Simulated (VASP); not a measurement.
Wanted: the native input for a VASP 6.6.1 run.

```yaml
Task: relaxation of cell and atoms
Functional: PBE
Dispersion: D3
Potentials_or_basis: VASP PAW PBE potentials, release 64 (Mn_pv, Ca_sv, P)
Cutoff: 600 eV
k_mesh: 6 × 6 × 3
Occupations: fermi-dirac, width 0.05 eV
Spin: collinear spin, ferromagnetic start
Starting_moments: "[4.0, 4.0, 0.0, 0.0, 0.0] μB"
Further_INCAR_settings: ALGO = Fast; EDIFF = 1e-06; IBRION = 2; EDIFFG = -0.02; NSW = 40; ISIF = 3
```

The structure of CaMn2P2 lies in POSCAR:

```
CaMn2P2
1.0
    3.7945547274      0.0000000000      0.0000000000
   -1.8972773637      3.2861807900      0.0000000000
    0.0000000000      0.0000000000      6.7817440000
Mn Ca P
2 1 2
Direct
    0.6666666667      0.3333333333      0.3833500000
    0.3333333333      0.6666666667      0.6166500000
    0.0000000000      0.0000000000      0.0000000000
    0.3333333333      0.6666666667      0.2819950000
    0.6666666667      0.3333333333      0.7180050000
```

The cell is a database's computed one.

The input as run:

INCAR

```
SYSTEM = CaMn2P2
PREC = Accurate ; ENCUT = 600
EDIFF = 1E-6 ; ISMEAR = -1
SIGMA = 0.05 ; LREAL = .FALSE.
LASPH = .TRUE. ; NELM = 100
ALGO = Fast ; ISIF = 3
LWAVE = .FALSE. ; LCHARG = .FALSE.
ISPIN = 2 ; MAGMOM = 4 4 0 0 0
LORBIT = 11 ; LMAXMIX = 4
GGA = PE ; IVDW = 11
IBRION = 2 ; NSW = 40
EDIFFG = -0.02
```

KPOINTS

```
regular mesh
0
G
  6 6 3
  0 0 0
```

Potentials or basis: VASP PAW PBE potentials, release 64 (Mn_pv, Ca_sv, P).

Command:

```bash
$ cat potpaw_PBE.64/Mn_pv/POTCAR potpaw_PBE.64/Ca_sv/POTCAR potpaw_PBE.64/P/POTCAR > POTCAR
$ mpirun -np 1 vasp_std > vasp.out
```

It gave:

| Property | Result |
| --- | --- |
| Relaxed volume | 16.38 Å³/atom |
| Relaxed cell | a = 3.755 Å, b = 3.755 Å, c = 6.709 Å, α = 90.00°, β = 90.00°, γ = 120.00° |
| Space group after relaxing (to 0.05 Å) | P-3m1 (No. 164) |
| Energy gained by relaxing | 5.1 meV/atom |
| Ionic steps | 6 |
| Pressure after relaxing | 0.0 GPa |
| Largest force after relaxing | 0.014 eV/Å |
| Band gap on the k mesh | none (metal or under the smearing width) |
| Net moment | 3.69 μB per cell |
| Site moments | Mn +1.89; Ca -0.00; P -0.09 μB |
| Valence electrons inside the program's atomic spheres | Mn 11.88; Ca 8.22; P 2.57 |
| Dispersion energy per atom | -0.257 eV |

Caveat: only a ferromagnetic start was run, and an antiferromagnetic order may lie lower in energy; pairwise dispersion overbinds metals, which lowers pressure and volume.

Run time: 5.8 min on 1 thread of AMD EPYC 9R45 96-Core Processor (Zen 5), with other jobs on the host, peak memory 0.29 GiB.
